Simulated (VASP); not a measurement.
# AgBr (Fm-3m) in VASP: notebook, part 2 of 2

VASP 6.6.1.

## (3) Single point, PBE

Contents of run.py:

```python
from ase.calculators.vasp import Vasp
from ase.dft.bandgap import bandgap
from ase.io import read

atoms = read('AgBr.cif')
calc = Vasp(
    directory='calc',
    xc='pbe',
    pp='PBE',
    setups={'base': 'minimal', 'Ag': '_GW', 'Br': '_GW'},
    prec='Accurate',
    encut=550,
    ediff=1e-07,
    ismear=0,
    sigma=0.1,
    lreal=False,
    lasph=True,
    nelm=80,
    algo='Normal',
    isif=2,
    lwave=False,
    lcharg=True,
    lelf=True,
    lvhar=True,
    kpts=[8, 8, 8],
    gamma=True,
    nbands=16,
)
atoms.calc = calc

print('energy (eV):', atoms.get_potential_energy())
print('free energy (eV):', atoms.get_potential_energy(force_consistent=True))
print('forces (eV/A):')
print(atoms.get_forces())
print('stress (eV/A^3, Voigt):', atoms.get_stress())
print('Fermi level (eV):', calc.get_fermi_level())
gap, top, bottom = bandgap(calc)
print('band gap (eV):', gap, 'from (spin, k, band)', top, 'to', bottom)
```

Contents of AgBr.cif:

```cif
data_AgBr
_cell_length_a 4.05900506
_cell_length_b 4.05900506
_cell_length_c 4.05900506
_cell_angle_alpha 60.00000000
_cell_angle_beta 60.00000000
_cell_angle_gamma 60.00000000
_space_group_name_H-M_alt 'P1'
_space_group_name_Hall 'P 1'
_space_group_IT_number 1
loop_
_space_group_symop_operation_xyz
'x,y,z'
loop_
_atom_site_label
_atom_site_type_symbol
_atom_site_symmetry_multiplicity
_atom_site_Wyckoff_symbol
_atom_site_fract_x
_atom_site_fract_y
_atom_site_fract_z
_atom_site_occupancy
Ag1 Ag 1 a 0.0000000000 0.0000000000 0.0000000000 1
Br1 Br 1 a 0.5000000000 0.5000000000 0.5000000000 1
```

Potentials or basis: VASP PAW PBE potentials, release 64 (Ag_GW, Br_GW).

Command:

```sh
$ python run.py
```

Wall time 26 s (1 thread of Intel Xeon 6975P-C (Granite Rapids), shared host); peak memory 0.19 GiB.

The run converged. Its results:

- Free energy: -4.9908 eV
- Pressure: 2.2 GPa
- Band gap on the k mesh: 0.66 eV, indirect (least direct gap 2.60 eV)

Levels at points of the mesh, in eV from the valence-band top:
| k point | band 6 | band 7 | band 8 | band 9 | band 10 | band 11 | band 12 | band 13 |
| --- | --- | --- | --- | --- | --- | --- | --- | --- |
| (0.00, 0.00, 0.00) | -2.80 | -1.93 | -1.93 | -1.93 | 0.66 | 9.91 | 9.91 | 9.91 |
| (0.50, 0.00, 0.00) | -2.49 | -2.15 | 0.00 | 0.00 | 3.73 | 6.59 | 6.76 | 6.76 |
| (0.50, 0.50, 0.00) | -2.64 | -2.39 | -2.39 | -2.29 | 1.60 | 7.05 | 9.06 | 11.04 |

A k mesh can miss the band edges.

## (4) Relaxation of the atoms, rev-vdW-DF2 (atoms moved at random, drawn with an rms of 0.15 Å)

Contents of INCAR:

```
PREC     = Accurate       # precision mode
ENCUT    = 520            # plane-wave cutoff, eV
EDIFF    = 1E-6           # SCF threshold, eV
ISMEAR   = -5             # smearing method
SIGMA    = 0.05           # smearing width, eV
LREAL    = F              # projectors in reciprocal space
LASPH    = T              # aspherical terms in the spheres
NELM     = 100            # most SCF steps
ALGO     = Fast           # electronic algorithm
ISIF     = 2              # what is computed and relaxed
LWAVE    = F              # write WAVECAR
LCHARG   = F              # write CHGCAR
GGA      = MK             # functional
LUSE_VDW = T            
AGGAC    = 0.0          
PARAM1   = 0.1234       
PARAM2   = 0.711357     
ZAB_VDW  = -1.8867      
IBRION   = 2              # ionic algorithm
NSW      = 40             # ionic steps
EDIFFG   = -0.02          # ionic threshold
KSPACING = 0.5            # k-point spacing, 1/A
```

Contents of POSCAR:

```
AgBr
1.0
    0.0000000000      2.8701500000      2.8701500000
    2.8701500000      0.0000000000      2.8701500000
    2.8701500000      2.8701500000      0.0000000000
Ag Br
1 1
Selective dynamics
Direct
   -0.0303180000      0.0065140000     -0.0070140000  F F F
    0.5011270000      0.4713350000      0.4787900000  T T T
```

Potentials or basis: VASP PAW PBE potentials, release 64 (Ag, Br).

Command:

```sh
$ cat potpaw_PBE.64/Ag/POTCAR potpaw_PBE.64/Br/POTCAR > POTCAR
$ mpirun -np 1 vasp_std > vasp.out
```

It took 3 min on 1 thread of Intel Xeon 6975P-C (Granite Rapids), shared host; peak memory 0.36 GiB.

The run converged, but some of its settings lie outside the range that counts as converged (typed here: KSPACING = 0.5), so its numbers aren't taken as properties of the crystal.

What came out:

* Free energy: -0.7936 eV
* Energy gained by relaxing: 7.6 meV/atom
* Ionic steps: 6
* Pressure after relaxing: 0.7 GPa
* Band gap on the k mesh: 0.57 eV, indirect (least direct gap 2.48 eV)

Caveat: the PAW data sets were made with another functional, which shifts forces and pressure a little.

## (5) Relaxation of cell and atoms, PBEsol0

Contents of POSCAR:

```
AgBr
1.0
    0.0000000000      2.8701500000      2.8701500000
    2.8701500000      0.0000000000      2.8701500000
    2.8701500000      2.8701500000      0.0000000000
Ag Br
1 1
Cartesian
    0.0000000000      0.0000000000      0.0000000000
    2.8701500000      2.8701500000      2.8701500000
```

Contents of INCAR.step1:

```
  PREC = Accurate
  ENCUT = 600
  EDIFF = 1E-5
  ISMEAR = -1
  SIGMA = 0.02
  LREAL = F
  LASPH = T
  NELM = 60
  ALGO = Normal
  LWAVE = T
  LCHARG = F
  GGA = PE
```

Contents of INCAR.step2:

```
  PREC = Accurate
  ENCUT = 600
  EDIFF = 1E-6
  ISMEAR = -1
  SIGMA = 0.02
  LREAL = F
  LASPH = T
  NELM = 60
  ALGO = Normal
  ISIF = 3
  LWAVE = F
  LCHARG = F
  GGA = PS
  LHFCALC = T
  AEXX = 0.25
  PRECFOCK = Fast
  IBRION = 2
  NSW = 40
  EDIFFG = -0.01
  ISTART = 1
```

Contents of KPOINTS:

```
regular mesh
0
Gamma
  4 4 4
```

Command:

```sh
$ cat potpaw_PBE.64/Ag/POTCAR potpaw_PBE.64/Br/POTCAR > POTCAR
$ cp INCAR.step1 INCAR
$ mpirun -np 1 vasp_std > vasp.out
$ cp INCAR.step2 INCAR
$ mpirun -np 1 vasp_std > vasp.out
```

Run time: 3.8 min. Hardware: 1 thread of Intel Xeon 6975P-C (Granite Rapids), shared host; peak memory 0.19 GiB.

It converged, with:

- Free energy: -7.1637 eV
- Relaxed volume: 23.19 Å³/atom
- Relaxed cell: a = 4.033 Å, b = 4.033 Å, c = 4.033 Å, α = 60.00°, β = 60.00°, γ = 60.00°
- Space group after relaxing (to 0.05 Å): Fm-3m (No. 225)
- Energy gained by relaxing: 1.2 meV/atom
- Ionic steps: 2
- Pressure after relaxing: 0.1 GPa
- Band gap on the k mesh: 2.57 eV, indirect (least direct gap 4.51 eV)

The path:
```tsv
step	energy change (eV)	largest force (eV/Å)	pressure (GPa)	volume (Å³)
1	0.0000	0.0000	-0.91	47.29
2	-0.0023	0.0000	0.07	46.37
```

Final structure:
```yaml
crystal:
  lattice:
    - [0.00000, 2.85157, 2.85157]
    - [2.85157, 0.00000, 2.85157]
    - [2.85157, 2.85157, 0.00000]
  atoms:
    - { symbol: Ag, position: [0.00000, 0.00000, 0.00000] }
    - { symbol: Br, position: [0.50000, 0.50000, 0.50000] }
```

Levels at points of the mesh, in eV from the valence-band top:
```tsv
k point	band 7	band 8	band 9	band 10	band 11	band 12
(0.00, 0.00, 0.00)	-1.93	-1.93	-1.93	2.57	11.99	11.99
(0.50, 0.00, 0.00)	-2.64	0.00	0.00	5.48	8.79	8.79
(0.50, 0.50, 0.00)	-2.97	-2.97	-2.92	3.59	8.85	11.34
```

Caveat: the k mesh is coarse (spacing up to 0.47 Å⁻¹), so the values aren't converged, least of all with exact exchange; the PAW data sets were made with another functional, which shifts forces and pressure a little.

## (6) Single point, PBE

Contents of INCAR:

```
ALGO     = Fast           # electronic algorithm
EDIFF    = 1E-6           # SCF threshold, eV
ENCUT    = 550            # plane-wave cutoff, eV
GGA      = PE             # functional
ISIF     = 2              # what is computed and relaxed
ISMEAR   = 0              # smearing method
LASPH    = True           # aspherical terms in the spheres
LCHARG   = True           # write CHGCAR
LELF     = True           # ELF
LREAL    = False          # projectors in reciprocal space
LVHAR    = True         
LWAVE    = False          # write WAVECAR
NBANDS   = 16             # bands
NELM     = 80             # most SCF steps
PREC     = Accurate       # precision mode
SIGMA    = 0.02           # smearing width, eV
```

Contents of KPOINTS:

```
k-points
0
Gamma
  8 8 8
```

POSCAR is that of step 5.

Potentials or basis: VASP PAW PBE potentials, release 64 (Ag_GW, Br_GW).

Command:

```sh
$ cat potpaw_PBE.64/Ag_GW/POTCAR potpaw_PBE.64/Br_GW/POTCAR > POTCAR
$ mpirun -np 1 vasp_std > vasp.out
```

Wall time 24 s (1 thread of Intel Xeon Platinum 8488C (Sapphire Rapids), shared host); peak memory 0.19 GiB.

It converged, with:

```yaml
Free_energy: -4.9908 eV
Pressure: 2.2 GPa
Band_gap_on_the_k_mesh: 0.66 eV, indirect (least direct gap 2.60 eV)
```

Levels at points of the mesh, in eV from the valence-band top:
```tsv
k point	band 6	band 7	band 8	band 9	band 10	band 11	band 12	band 13
(0.00, 0.00, 0.00)	-2.80	-1.93	-1.93	-1.93	0.66	9.91	9.91	9.91
(0.50, 0.00, 0.00)	-2.49	-2.15	0.00	0.00	3.73	6.59	6.76	6.76
(0.50, 0.50, 0.00)	-2.64	-2.39	-2.39	-2.29	1.60	7.05	9.06	11.04
```

## (7) The reference run

An earlier run on the cell as given: functional PBE; potentials or basis VASP PAW PBE potentials, release 64 (Ag, Br); cutoff 520 eV; k mesh 8 × 8 × 8; occupations fermi-dirac, width 0.05 eV; no spin polarisation.

- Pressure: 2.3 GPa
- Band gap on the k mesh: 0.67 eV, indirect (least direct gap 2.61 eV)

## (8) The runs side by side

```csv
task,level,potentials or basis,cell,k mesh,cutoff (eV),smearing,grid for exact exchange (PRECFOCK),exchange at q = 0,mesh quality,gap on the mesh (eV),pressure (GPa)
single point,PBE,"VASP PAW PBE potentials, release 64 (Ag_GW, Br_GW)",as given,8 × 8 × 8,550,gaussian 0.1 eV,-,-,not flagged,0.66,2.2
relaxation of cell and atoms,PBEsol0,"VASP PAW PBE potentials, release 64 (Ag, Br)",relaxed,4 × 4 × 4,600,fermi-dirac 0.02 eV,Fast,default,coarse,2.57,0.1
single point,PBE,"VASP PAW PBE potentials, release 64 (Ag_GW, Br_GW)",as given,8 × 8 × 8,550,gaussian 0.02 eV,-,-,not flagged,0.66,2.2
single point,PBE,"VASP PAW PBE potentials, release 64 (Ag, Br)",as given,8 × 8 × 8,520,fermi-dirac 0.05 eV,-,-,not flagged,0.67,2.3
```

Alike in all rows: no spin polarisation.

Caveats: some runs use coarse meshes; the PAW data sets were made with another functional, which shifts forces and pressure a little (some runs).

Total energies depend on the potentials used, so only differences within one code and one set of settings carry meaning.
